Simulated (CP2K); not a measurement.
ZrO2:

```
CELL_PARAMETERS angstrom
5.14870 0.00000 0.00000
0.00000 5.20230 0.00000
-0.84776 0.00000 5.25516
ATOMIC_POSITIONS crystal
Zr 0.27620 0.46030 0.70900
Zr 0.72380 0.96030 0.79100
Zr 0.72380 0.53970 0.29100
Zr 0.27620 0.03970 0.20900
O 0.06940 0.16850 0.84630
O 0.93060 0.66850 0.65370
O 0.93060 0.83150 0.15370
O 0.06940 0.33150 0.34630
O 0.44900 0.74410 0.97920
O 0.55100 0.24410 0.52080
O 0.55100 0.25590 0.02080
O 0.44900 0.75590 0.47920
```

Program: CP2K 2026.2. Alike in all runs: task atomic charges; potentials or basis POTENTIAL_UZH Zr GTH-PBE-q12, O GTH-PBE-q6; DZVP-MOLOPT-PBE-GTH basis; no spin polarisation; cell as given; k mesh 4 × 4 × 4; smearing fermi-dirac 0.05 eV.

Task: Order these runs on this cell by their band gap on the k mesh, lowest first.
A. level OLYP
B. level PBEsol
C. level TASK

Result: B (3.58 eV), A (3.77 eV), C (4.85 eV).

Caveats: the basis of atomic orbitals isn't converged, which shifts pressures, moduli and gaps.

A k mesh can miss the band edges.

Runs at the PBE level aren't shown here.

Timing: 3 timed runs behind this (inputs of 12 atoms) took 3 to 8.8 min of wall time each, on one thread of Arm Neoverse V2. Launch command: `OMP_NUM_THREADS=1 cp2k.psmp -i zro2_charges.inp -o zro2_charges.out`. The hosts were shared with other jobs, which can slow a run.
